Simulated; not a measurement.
**CaAlSiHO5 at a changed volume — field gradients at the nuclei**

The cell is a COD entry, relaxed with PBE at fixed cell and then changed (volume scaled by 1.03).

Space group P2_12_12_1 (No. 19); a = 5.7393, b = 7.1249, c = 8.6266 Å.

| site | Wyckoff | site symmetry | x | y | z |
| --- | --- | --- | --- | --- | --- |
| Ca | 4a | 1 | 0.0292 | 0.3629 | 0.6647 |
| Al | 4a | 1 | 0.7436 | 0.2609 | 0.9954 |
| Si | 4a | 1 | 0.5122 | 0.6202 | 0.8105 |
| H | 4a | 1 | 0.0197 | 0.5255 | 0.9933 |
| O17 | 4a | 1 | 0.4895 | 0.4287 | 0.9295 |
| O21 | 4a | 1 | 0.5739 | 0.7891 | 0.9334 |
| O25 | 4a | 1 | 0.2657 | 0.6482 | 0.7111 |
| O29 | 4a | 1 | 0.7433 | 0.6122 | 0.6933 |
| O33 | 4a | 1 | 0.0047 | 0.3976 | 0.9349 |

One atom of each set is listed.

The numbers come from a DFT calculation (PBE, plane waves and PAW, scalar-relativistic, 420 eV cutoff, Γ-centred 4×3×3 k-points, Fermi–Dirac smearing 0.02 eV).

Conventions: |V_zz| ≥ |V_yy| ≥ |V_xx|, η = (V_xx − V_yy)/V_zz, C_Q = eQV_zz/h. ν_Q = 3|C_Q|/[2I(2I − 1)].

43Ca: I = 7/2, Q = -40.80 mb; ²⁷Al: I = 5/2, Q = 146.6 mb; ²H: I = 1, Q = 2.858 mb; ¹⁷O: I = 5/2, Q = -25.58 mb. Q values from Pyykkö, Mol. Phys. 116, 1328 (2018).

| site | atoms | first shell | C_Q (MHz) | η | ν_Q (MHz) |
| --- | --- | --- | --- | --- | --- |
| Ca | 4 | 8 O at 2.35–2.53 Å | 2.53 | 0.13 | 0.181 |
| Al | 4 | 6 O at 1.86–2.06 Å | 8.54 | 0.93 | 1.28 |
| H | 4 | 1 O at 1.04 Å; also 1 O at 1.50 Å | 0.117 | 0.05 | 0.175 |
| O17 | 4 | 1 Si at 1.71 Å, 2 Al at 1.97–2.06 Å; also 1 Ca at 2.52 Å | -4.28 | 0.74 | 0.642 |
| O21 | 4 | 1 Si at 1.64 Å; also 1 H at 1.50 Å, 2 Ca at 2.35–2.49 Å | -3.66 | 0.16 | 0.550 |
| O25 | 4 | 1 Si at 1.67 Å, 1 Al at 1.95 Å, angle 123°; also 2 Ca at 2.48–2.52 Å | -4.20 | 0.26 | 0.630 |
| O29 | 4 | 1 Si at 1.67 Å, 1 Al at 1.93 Å, angle 123°; also 2 Ca at 2.43–2.53 Å | -4.06 | 0.44 | 0.609 |
| O33 | 4 | 1 H at 1.04 Å, 2 Al at 1.86–1.88 Å; also 1 Ca at 2.35 Å | -4.68 | 0.65 | 0.702 |

At H V_zz points along its bond to O (within 2°). At O17 V_zz points along its shortest bond, to Si (within 3°). At O21 V_zz points along its bond to Si (within 2°).

Si has no stable isotope with a ground-state quadrupole moment in the table, so these sites are left out.

The atoms aren't relaxed in the changed cell (largest force 0.4 eV/Å).

Timing: the run behind this (36 atoms in its input) took 1.9 min (wall time) on one thread of Arm Neoverse V1. Command: `dft run input.yaml --threads 1 --pin off --max-ram 3072MiB --backend cpu --events-out ev --progress --plain --runs-dir out`. The host was shared, so the time is rough. The program was a development build.
